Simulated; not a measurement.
GaAs, 4 atoms in the cell. The structure is hexagonal, space group P6_3mc (No. 186). Conventional cell: a = 3.994 Å, b = 3.994 Å, c = 6.586 Å, α = 90.00°, β = 90.00°, γ = 120.00°. As (site symmetry 3m) has 4 Ga at 2.45 to 2.46 Å as nearest neighbours. Ga (site symmetry 3m) is surrounded by 4 As at 2.45 to 2.46 Å. Measurements of this composition are mostly on another form, of space group No. 216.

- Program: an electronic-structure code
- Task: single point
- Functional: PBE
- Potentials or basis: all-electron LAPW, scalar-relativistic
- Cutoff: 290 eV (chosen from the basis error)
- Basis error allowed: 0.002 eV/atom
- k mesh: 5 × 5 × 2
- Occupations: fermi-dirac, width 0.03 eV
- Spin: no spin polarisation

Potentials or basis: all-electron LAPW, scalar-relativistic.

The run is started by

```sh
$ dft run input.yaml --threads 2 --pin off --max-ram 6144MiB --backend cpu --events-out ev --progress --plain --runs-dir out
```

Hardware: 2 threads of Arm Neoverse V2 (shared host).

Task: Estimate the wall time of this run.

Result: It took 11 s on 2 threads of Arm Neoverse V2 (shared host), peak memory 0.38 GiB. Counts: scf iterations 9, plane waves 1039, k points 10, bands 53.
